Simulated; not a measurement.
Varying the input for NbMoW

The reference input for the program (plane-wave DFT with PAW):

```yaml
crystal:
  lattice:
    - [0.0, 2.27316204, 6.80817098]
    - [1.60428321, 0.0, 6.80817098]
    - [1.60428321, 2.27316204, 0.0]
  atoms:
    - { symbol: Nb, position: [0.66632246, 0.66632246, 0.33367754] }
    - { symbol: Mo, position: [0.99674895, 0.99674895, 0.00325105] }
    - { symbol: W, position: [0.33692958, 0.33692958, 0.66307042] }
basis:
  ecutwfc: 420
kpoints:
  mp_grid: { grid: [6, 6, 6] }
hamiltonian:
  xc: pbe
scf:
  occupations: { method: gaussian, width: 0.1 }
output:
  forces: true
  stress: true
  eigenvalues: true
```

Command:

```bash
dft run input.yaml --threads 1 --pin off --max-ram 1331MiB --backend cpu --events-out ev --progress --plain --runs-dir out
```

The run converges in 6 SCF iterations on 46 irreducible k-points: pressure 0.32 GPa, largest force 0.158 eV/Å, no gap.

Settings here are deliberately varied, not converged. Each trial's input is given as a difference from the reference's; energies are extrapolated to zero smearing where there is one, and pressure is positive in compression.

Trial 1:

```diff
 basis:
+  ecutrho_ratio: 4
 kpoints:
-  mp_grid: { grid: [6, 6, 6] }
+  mp_grid: { grid: [2, 2, 2], shift: [0.5, 0.5, 0] }
 scf:
+  n_extra_bands: 2
```

The run converges in 8 SCF iterations on 3 irreducible k-points: energy 108 meV per atom below the reference, pressure -6.11 GPa, largest force 0.073 eV/Å, no gap.

Trial 2:

```diff
 hamiltonian:
-  xc: pbe
+  xc: lda
 output:
-  stress: true
+  stress: false
```

The run converges in 6 SCF iterations on 46 irreducible k-points: largest force 0.057 eV/Å, no gap.

Wall time of the runs with 3 atoms in the input: PBE single point (2 runs), 3.4 to 12 s each; LDA single point, 11 s. They ran on one thread (processor not recorded). The times give a sense of scale, and aren't a controlled comparison. The program was a development build.
